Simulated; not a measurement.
Input file:

```yaml
crystal:
  lattice:
    - [3.1080121674, 0.0, 0.0]
    - [-1.5540060837, 2.6916174922, 0.0]
    - [0.0, 0.0, 5.0359995925]
  atoms:
    - { symbol: Al, position: [0.0, 0.0, 0.9994590782] }
    - { symbol: Ga, position: [0.6666666667, 0.3333333333, 0.4971935199] }
    - { symbol: "N", position: [0.6666666667, 0.3333333333, 0.1115780304] }
    - { symbol: "N", position: [0.0, 0.0, 0.6281693814] }
basis:
  ecutwfc: 420
kpoints:
  mp_grid: { grid: [9, 9, 6] }
hamiltonian:
  xc: pbe
scf:
  occupations: { method: gaussian, width: 0.02 }
output:
  forces: true
  stress: true
  eigenvalues: true
relax:
  adjacent_minimum: "off"
  f_tol: 0.01
  max_steps: 30
  cell: { stress_tol: 0.1, fix: [volume] }
```

Command:
```bash
dft run input.yaml --threads 1 --pin off --max-ram 2560MiB --backend cpu --events-out ev --progress --plain --runs-dir out
```

These are results of DFT PBE, scalar-relativistic, plane waves, PAW, not measurements.

Abridged output:

```
Pseudopotentials: kind: paw
Pseudopotential: Al, paw, valence charge 3, recommended cutoff 420 eV (normal)
Pseudopotential: Ga, paw, valence charge 13, recommended cutoff 420 eV (normal)
Pseudopotential: N, paw, valence charge 5, recommended cutoff 420 eV (normal)
Functional definition: PBE
Crystal: 4 atoms, lattice volume = 42.129 Å³
Basis set: ecut = 420 eV, 833 PW (Γ), exchange–correlation on 48×48×72 points (8 copies of the dense FFT grid, shifted against one another)
Bands: 17, of which v1, the nominal top of the filled ones, is band 13 counted from 1 (12 counted from 0)
Symmetry: 6 space group operations
Space group: P3m1 (ITA 156), of the structure as read, at distance tolerance 3.5e-5 Å
k-points: 62 of 486 (time reversal used)
Initial density: superposition of atomic densities (neutral atoms: chi_scale 0, normalization atom), corrected by the library's trained network
Initial wavefunctions: pseudopotential atomic-orbital guess
Functional: x = pbe(κ = 0.804, μ = 0.21951497), c = pbe(β = 0.06672455)
SCF iter   1: F=—  HF=-5092.033328 eV  |F-HF|=—  |Δ(HF+E_count)|=         —  Δρ=1.90e-3  dr2=3.46e-3  ethr=1.77e-3  ⟨swp⟩=6.0  Hψ=5448  notcnv=0
SCF iter   2: F=—  HF=-5092.032807 eV  |F-HF|=—  |Δ(HF+E_count)|=   5.21e-4  Δρ=8.48e-4  dr2=4.75e-4  ethr=1.33e-5  ⟨swp⟩=2.5  Hψ=2369  notcnv=0
SCF iter   3: F=—  HF=-5092.032772 eV  |F-HF|=—  |Δ(HF+E_count)|=   3.48e-5  Δρ=2.94e-4  dr2=6.43e-5  ethr=1.83e-6  ⟨swp⟩=2.1  Hψ=1968  notcnv=0
SCF iter   4: F=—  HF=-5092.032616 eV  |F-HF|=—  |Δ(HF+E_count)|=   1.56e-4  Δρ=1.24e-4  dr2=2.13e-6  ethr=2.47e-7  ⟨swp⟩=2.0  Hψ=1753  notcnv=0
SCF iter   5: F=—  HF=-5092.032618 eV  |F-HF|=—  |Δ(HF+E_count)|=   2.00e-6  Δρ=2.21e-5  dr2=1.04e-7  ethr=8.20e-9  ⟨swp⟩=2.6  Hψ=1896  notcnv=0
SCF iter   6: F=-5092.032618 eV  HF=-5092.032618 eV  |F-HF|=9.65e-9  |Δ(HF+E_count)|=   9.04e-8  Δρ=5.36e-6  dr2=1.02e-8  ethr=3.85e-10  ⟨swp⟩=4.3  Hψ=3950  notcnv=0
SCF 1 converged in 6 iterations: F = -5092.032618 eV  dr2 = 1.02e-8
relax step   1: F+E_penalty+E_count = -5092.03261807 eV  Δ(F+E_penalty+E_count) = +0.000e0 eV  max|allowed force component| = 3.676e-2 eV/Å  Δτ_max = 0.0000 Å  P = +12.918 GPa  Ω = 42.129 Å³  fix = [volume]  reactions: volume +12.918 GPa (6 SCF iters, dr2 threshold 1.00e-7 eV, accepted)
Initial density: handed on by an earlier stage of this run
Initial wavefunctions: those handed on with the density
SCF iter   1: F=—  HF=-5092.032804 eV  |F-HF|=—  |Δ(HF+E_count)|=         —  Δρ=1.51e-4  dr2=5.87e-6  ethr=2.03e-8  ⟨swp⟩=2.0  Hψ=5903  notcnv=0
SCF iter   2: F=—  HF=-5092.032665 eV  |F-HF|=—  |Δ(HF+E_count)|=   1.39e-4  Δρ=5.62e-5  dr2=6.21e-7  ethr=2.03e-8  ⟨swp⟩=2.4  Hψ=1624  notcnv=0
SCF iter   3: F=-5092.032665 eV  HF=-5092.032665 eV  |F-HF|=1.46e-9  |Δ(HF+E_count)|=   5.02e-8  Δρ=1.12e-5  dr2=2.55e-8  ethr=2.39e-9  ⟨swp⟩=2.6  Hψ=1897  notcnv=0
SCF iter   4: F=-5092.032665 eV  HF=-5092.032665 eV  |F-HF|=4.38e-9  |Δ(HF+E_count)|=   1.10e-8  Δρ=3.75e-6  dr2=6.29e-9  ethr=9.82e-11  ⟨swp⟩=2.0  Hψ=1794  notcnv=0
SCF iter   5: F=-5092.032665 eV  HF=-5092.032665 eV  |F-HF|=4.73e-11  |Δ(HF+E_count)|=  7.48e-10  Δρ=8.91e-7  dr2=1.95e-10  ethr=2.42e-11  ⟨swp⟩=2.0  Hψ=1749  notcnv=0
SCF iter   6: F=-5092.032665 eV  HF=-5092.032665 eV  |F-HF|=2.73e-12  |Δ(HF+E_count)|=  3.64e-11  Δρ=1.95e-7  dr2=1.00e-11  ethr=1.00e-12  ⟨swp⟩=1.0  Hψ=3087  notcnv=0
SCF 2 converged in 6 iterations: F = -5092.032665 eV  dr2 = 1.00e-11
relax step   2: F+E_penalty+E_count = -5092.03266505 eV  Δ(F+E_penalty+E_count) = -4.699e-5 eV  max|allowed force component| = 1.162e-2 eV/Å  Δτ_max = 0.0010 Å  P = +12.910 GPa  Ω = 42.129 Å³  energy of the carried Pulay correction = +2.298e-16 eV  fix = [volume]  reactions: volume +12.910 GPa (6 SCF iters, dr2 threshold 8.45e-8 eV, accepted)
SCF iter   1: F=—  HF=-5092.032806 eV  |F-HF|=—  |Δ(HF+E_count)|=         —  Δρ=6.91e-5  dr2=1.18e-6  ethr=4.33e-9  ⟨swp⟩=1.9  Hψ=5238  notcnv=0
SCF iter   2: F=—  HF=-5092.032669 eV  |F-HF|=—  |Δ(HF+E_count)|=   1.38e-4  Δρ=2.66e-5  dr2=1.24e-7  ethr=4.33e-9  ⟨swp⟩=2.0  Hψ=1860  notcnv=0
SCF iter   3: F=—  HF=-5092.032669 eV  |F-HF|=—  |Δ(HF+E_count)|=   9.53e-9  Δρ=7.96e-6  dr2=1.72e-8  ethr=4.77e-10  ⟨swp⟩=3.0  Hψ=1860  notcnv=0
SCF iter   4: F=-5092.032669 eV  HF=-5092.032669 eV  |F-HF|=8.73e-10  |Δ(HF+E_count)|=  2.36e-10  Δρ=2.55e-6  dr2=9.96e-10  ethr=6.63e-11  ⟨swp⟩=2.1  Hψ=1731  notcnv=0
SCF iter   5: F=-5092.032669 eV  HF=-5092.032669 eV  |F-HF|=1.27e-11  |Δ(HF+E_count)|=   1.08e-9  Δρ=5.42e-7  dr2=5.66e-11  ethr=3.83e-12  ⟨swp⟩=2.0  Hψ=1737  notcnv=0
SCF iter   6: F=-5092.032669 eV  HF=-5092.032669 eV  |F-HF|=1.36e-11  |Δ(HF+E_count)|=  3.18e-11  Δρ=1.93e-7  dr2=8.63e-12  ethr=1.00e-12  ⟨swp⟩=1.2  Hψ=3466  notcnv=0
SCF 3 converged in 6 iterations: F = -5092.032669 eV  dr2 = 8.63e-12
relax step   3: F+E_penalty+E_count = -5092.03266852 eV  Δ(F+E_penalty+E_count) = -3.463e-6 eV  max|allowed force component| = 1.355e-3 eV/Å  Δτ_max = 0.0003 Å  P = +12.907 GPa  Ω = 42.129 Å³  energy of the carried Pulay correction = +4.596e-16 eV  fix = [volume]  reactions: volume +12.907 GPa (6 SCF iters, dr2 threshold 8.45e-9 eV, accepted)
Initial wavefunctions: pseudopotential atomic-orbital guess (no wavefunctions were taken with the density)
SCF iter   1: F=—  HF=-5092.032830 eV  |F-HF|=—  |Δ(HF+E_count)|=         —  Δρ=6.04e-6  dr2=5.58e-9  ethr=3.19e-8  ⟨swp⟩=3.0  Hψ=8527  notcnv=0
SCF iter   2: F=—  HF=-5092.032694 eV  |F-HF|=—  |Δ(HF+E_count)|=   1.36e-4  Δρ=3.64e-6  dr2=2.61e-9  ethr=2.14e-11  ⟨swp⟩=3.0  Hψ=2146  notcnv=0
SCF iter   3: F=—  HF=-5092.032694 eV  |F-HF|=—  |Δ(HF+E_count)|=  4.46e-10  Δρ=2.48e-6  dr2=7.93e-10  ethr=1.00e-11  ⟨swp⟩=1.1  Hψ=1068  notcnv=0
SCF iter   4: F=-5092.032694 eV  HF=-5092.032694 eV  |F-HF|=7.28e-12  |Δ(HF+E_count)|=  9.73e-10  Δρ=6.99e-7  dr2=1.25e-10  ethr=3.05e-12  ⟨swp⟩=2.2  Hψ=1472  notcnv=0
SCF iter   5: F=-5092.032694 eV  HF=-5092.032694 eV  |F-HF|=3.64e-12  |Δ(HF+E_count)|=  6.37e-11  Δρ=1.16e-7  dr2=6.03e-12  ethr=1.00e-12  ⟨swp⟩=2.0  Hψ=1399  notcnv=0
SCF iter   6: F=-5092.032694 eV  HF=-5092.032694 eV  |F-HF|=0.00e0  |Δ(HF+E_count)|=  1.82e-12  Δρ=5.12e-8  dr2=6.96e-13  ethr=1.00e-12  ⟨swp⟩=2.0  Hψ=3153  notcnv=0
SCF 4 converged in 6 iterations: F = -5092.032694 eV  dr2 = 6.96e-13
SCF converged after 6 iterations
Free energy (F): -5092.032694 eV
Harris-Foulkes:  -5092.032694 eV  (|F-HF|=0.00e0)
Internal energy: -5092.032694 eV  (E = F + TS)
E sigma→0 (E₀):  -5092.032694 eV
Fermi energy:    10.608945 eV
--- Per-component energies (eV) ---
  E_band       = 13.341689
  E_kinetic    = 409.977624
  E_local      = -2529.820048  (includes V_loc(G=0)·N_el)
  E_nonlocal   = 530.356205
  E_hartree    = 1153.511495
  E_xc         = -231.784145
  E_vxc        = -243.624340  (∫ρ·V_xc dr)
  E_paw        = -2715.667143  (= ΣΔE_a)
  E_vpaw       = -460.570809  (= ΣTr[D̂ρ^β])
  E_aug_tail   = 0.000076  (compensation charges beyond the density's cutoff)
  E_ewald      = -1708.606759
  E_smearing   =  0.000000  (= −TS)
--- Forces (eV/Å), atoms counted from 1 ---
  atom   1  Al     0.00000000     0.00000000    -0.00029512
  atom   2  Ga     0.00000000     0.00000000    -0.00139563
  atom   3  N      0.00000000     0.00000000     0.00135082
  atom   4  N      0.00000000     0.00000000     0.00033344
--- Stress (GPa, compression-positive) ---
       12.912662       0.000000       0.000000
        0.000000      12.912662       0.000000
        0.000000       0.000000      12.897351
  P = ⅓ Tr σ = 12.9076 GPa (129.076 kbar)
--- Band table (eV; the first three rows and the last of 62) ---
  k-point 0: bands = ["-6.9069", "-5.5099", "-4.1707", "-4.1707", "-3.8696", "-3.8696", "-3.1155", "2.2333", "7.8533", "7.8533", "8.9013", "9.0410", "9.0410", "12.1768", "14.8457", "18.9765", "19.8309"]
  k-point 1: bands = ["-6.8150", "-5.5616", "-4.1707", "-4.1707", "-3.8700", "-3.8700", "-3.3206", "2.6783", "7.8948", "7.8948", "8.2510", "8.9969", "8.9969", "12.7160", "14.9071", "18.8004", "19.7974"]
  k-point 2: bands = ["-6.5726", "-5.7266", "-4.1708", "-4.1708", "-3.8708", "-3.8708", "-3.6825", "3.7582", "6.9450", "7.9893", "7.9893", "8.8955", "8.8955", "13.6668", "14.9903", "18.4325", "19.4301"]
  k-point 61: bands = ["-5.6655", "-4.7698", "-4.0656", "-3.9592", "-3.8977", "-3.3033", "-2.1835", "2.8026", "3.9359", "4.6738", "4.9359", "7.6832", "7.8964", "15.8551", "16.0744", "16.4440", "16.8221"]
--- Relaxed structure (3 steps of the walk, 3 accepted, 1 SCFs on fresh bases) ---
  F+E_penalty+E_count = -5092.03269435 eV   max|allowed force component| = 1.394e-3 eV/Å   (the final SCF, on the basis selected at the relaxed cell)
  cell:  # Å, volume = 42.1291 Å³
    - [3.10866712, 0.0, 0.0]
    - [-1.55433356, 2.69218470, 0.0]
    - [0.0, 0.0, 5.03387777]
  atoms:
    - { symbol: Al, position: [0.0, 0.0, 0.99971813] }
    - { symbol: Ga, position: [0.66666666, 0.33333333, 0.49702139] }
    - { symbol: N, position: [0.66666666, 0.33333333, 0.11146433] }
    - { symbol: N, position: [0.0, 0.0, 0.62819614] }
```

The relaxation met its thresholds.

Time: 13 s on 1 thread of Intel(R) Xeon(R) Platinum 8375C CPU @ 2.90GHz (Ice Lake), on a shared host, peak memory 0.43 GiB.